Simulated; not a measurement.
## Structures of InGaAs₂: which is lowest?

Plane-wave DFT with scalar-relativistic PAW potentials, cutoff 500 eV, Γ-centred meshes chosen by cell and gap, Gaussian smearing with energies taken to zero width. Every cell was relaxed (cell and atoms) in a run of its own, within the symmetry of its start. Functional: r2SCAN.

Relaxed structures (starts from databases or built by putting these elements on another compound's sites):
A. P-4m2, 4 atoms in the computed cell, a = 4.153 Å, c = 5.922 Å; sites (symmetry × multiplicity) In -4m2 × 1, Ga -4m2 × 1, As 2mm. × 2; start: database
B. R3m, 4 atoms in the computed cell, a = 4.163 Å, c = 20.480 Å; sites (symmetry × multiplicity) In 3m × 3, Ga 3m × 3, As 3m × 3 + 3m × 3; start: database

**Question.** Rank them by energy. Could pressure change the order?

**Answer.**
| structure | group | E − E(lowest) (meV/atom) | V (Å³/atom) | gap on mesh (eV) |
| --- | --- | --- | --- | --- |
| A | P-4m2 | 0.0 | 25.54 | 0.30 |
| B | R3m | 9.5 | 25.62 | 0.12 |

A is lowest, 10 meV/atom under B. The lowest is also the densest of these, so pressure wouldn't bring one of the others in at first order. Other structures may lie lower than all of these, and vibrations aren't counted.

Of two timed runs behind this (r2SCAN cell relaxation; inputs of 4 atoms), the shorter took 2.1 min of wall time and the longer 2.7 min, on 1 to 2 threads of Arm Neoverse V2 or Intel Xeon 6975P-C (Granite Rapids). The hosts were shared, so the times are rough. The program was a development build.
